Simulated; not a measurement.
# Two inputs for Ca2Mg5Si8H2O24

Cell: a structure deposited in the COD, its atoms then relaxed with PBE in this cell.

Space group C2/m (No. 12); a = 9.8359, b = 18.0450, c = 5.2752 Å, β = 104.75°.

```
site  Wyckoff  site symmetry       x       y       z
  Ca       4h              2  0.5000  0.7780  0.5000
 Mg3       4h              2  0.5000  0.5875  0.5000
 Mg5       4g              2  0.5000  0.6762  0.0000
 Mg7       2a            2/m  0.0000  0.0000  0.0000
 Si8       8j              1  0.2820  0.0840  0.2983
Si12       8j              1  0.2889  0.1716  0.8056
   H       4i              m  0.2129  0.0000  0.7679
 O18       8j              1  0.1123  0.0858  0.2178
 O22       8j              1  0.6182  0.6713  0.7245
 O26       4i              m  0.1113  0.0000  0.7160
 O28       8j              1  0.6348  0.7511  0.2119
 O32       8j              1  0.3495  0.1365  0.1060
 O36       8j              1  0.3463  0.1166  0.5960
 O40       4i              m  0.3417  0.0000  0.2849
```

One atom of each set is listed; the run and its k-mesh use a cell of 41 atoms with edges of 10.28, 10.28, 5.28 Å.

Reference run. Computed with an electronic-structure code: DFT, PBE, plane waves and PAW, scalar-relativistic, 420 eV cutoff, Γ-centred 3×3×5 k-points, Fermi–Dirac smearing 0.02 eV.

(1) The input is changed as follows: `basis.ecutrho_ratio`: not typed → 9; `kpoints.mp_grid.shift`: not typed → [0.5, 0.5, 0.5]; `scf.mixing.preconditioner`: not typed → resta. What happens to V_zz (10²¹ V/m²) and η?

## Answers

(1) 

```
site  V_zz reference  η reference  V_zz changed  η changed
  Ca           -4.36         0.92         -4.36       0.92
 Mg3            0.40         0.12          0.40       0.11
 Mg5            0.28         0.40          0.28       0.41
 Mg7            0.70         0.31          0.70       0.31
 Si8           -1.25         0.50         -1.25       0.50
Si12           -4.17         0.41         -4.17       0.41
   H            4.41         0.00          4.41       0.00
 O26           13.35         0.01         13.35       0.02
 O28            5.31         0.06          5.32       0.06
 O32            8.49         0.49          8.49       0.49
 O36            8.49         0.16          8.49       0.16
 O40            8.79         0.20          8.80       0.20
```

No V_zz moves by more than 0.01. The table leaves out 2 of the 14 sites, with |V_zz| up to 5.41; their tensors move by 0.01 at most along any direction. The statements above cover all sites.

On the reference run: The entry's hydrogen positions were far off; the other atoms hardly move on relaxation.

Timing: of two timed runs behind this (inputs of 41 atoms), the shorter took 29 s of wall time and the longer 2.1 min, on 4 threads of Intel Xeon 6975P-C (Granite Rapids). Launch command: `dft run input.yaml --threads 4 --pin off --max-ram 8192MiB --backend cpu --events-out ev --progress --plain --runs-dir out`. The hosts were shared, and the program was a development build.
